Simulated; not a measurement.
A plane-wave DFT run (scalar-relativistic PAW potentials unless the input names others): input and command.

```yaml
crystal:
  lattice:
    - [-3.425729545, 3.425729545, 2.6902677065]
    - [3.425729545, -3.425729545, 2.6902677065]
    - [3.425729545, 3.425729545, -2.6902677065]
  atoms:
    - { symbol: Zr, position: [0.3483435583, 0.1516564417, 0.5] }
    - { symbol: Zr, position: [0.8483435583, 0.3483435583, 0.1966871166] }
    - { symbol: Zr, position: [0.6516564417, 0.8483435583, 0.5] }
    - { symbol: Zr, position: [0.1516564417, 0.6516564417, 0.8033128834] }
    - { symbol: Al, position: [0.25, 0.25, 0.0] }
    - { symbol: Al, position: [0.75, 0.75, 0.0] }
basis:
  ecutwfc: 420
kpoints:
  mp_grid: { grid: [10, 10, 10] }
hamiltonian:
  xc: pbe
scf:
  max_iter: 60
output:
  forces: true
  eigenvalues: true
  stress: true
```

```bash
dft run input.yaml --threads 1 --pin off --max-ram 2560MiB --backend cpu --events-out ev --progress --plain --runs-dir out
```

Problem. What is wrong with this input?

Solution. The program refuses it, because of no occupation method (scf.occupations: {"method": "gaussian", "width": 0.1} → not typed). With the sound run's settings it is accepted.

Abridged log:
```
Error: YAML parse error: `scf.occupations.method` is required: fixed only where the cell keeps a band gap throughout the run, explicit beside scf.occupations.values (under evaluate: without them), else a smearing such as fermi_dirac (scf.occupations.width is optional; its entry in the input reference gives the default)
```